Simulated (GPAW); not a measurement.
Si, 2 atoms in the cell. Symmetry: Fd-3m, No. 227, cubic system. The conventional cell has a = 5.444 Å, b = 5.444 Å, c = 5.444 Å, α = 90.00°, β = 90.00°, γ = 90.00°. Si (site symmetry -43m) has 4 Si at 2.36 Å as nearest neighbours. 

| Quantity | Value |
| --- | --- |
| Program | GPAW 26.7.0 |
| Task | dielectric tensor |
| Functional | PBE |
| Potentials or basis | GPAW PAW data sets (gpaw-data 1.2.1) |
| Cutoff | 450 eV |
| Basis | pw |
| k mesh | 7 × 7 × 7 |
| Occupations | fermi-dirac, width 0.001 eV |
| Spin | no spin polarisation |
| Response ecut | 80 eV |
| Maxiter | 150 |
| Response k mesh | 21 × 21 × 21 |
| Response bands | 24 |
| Kernels | ["RPA"] |
| Coarser k mesh | 21 × 21 × 21 |

Potentials or basis: GPAW PAW data sets (gpaw-data 1.2.1), pw.

Run with:

```console
$ OMP_NUM_THREADS=1 python run.py
```

Hardware: 1 thread of INTEL(R) XEON(R) PLATINUM 8581C CPU @ 2.30GHz (Emerald Rapids) (shared host).

Problem. Estimate the wall time of this run.

Solution. Run time: 53 s on 1 thread of INTEL(R) XEON(R) PLATINUM 8581C CPU @ 2.30GHz (Emerald Rapids), on a shared host, peak memory 0.38 GiB. Counts: scf iterations 19, plane waves 893, bands 11, k points 20.
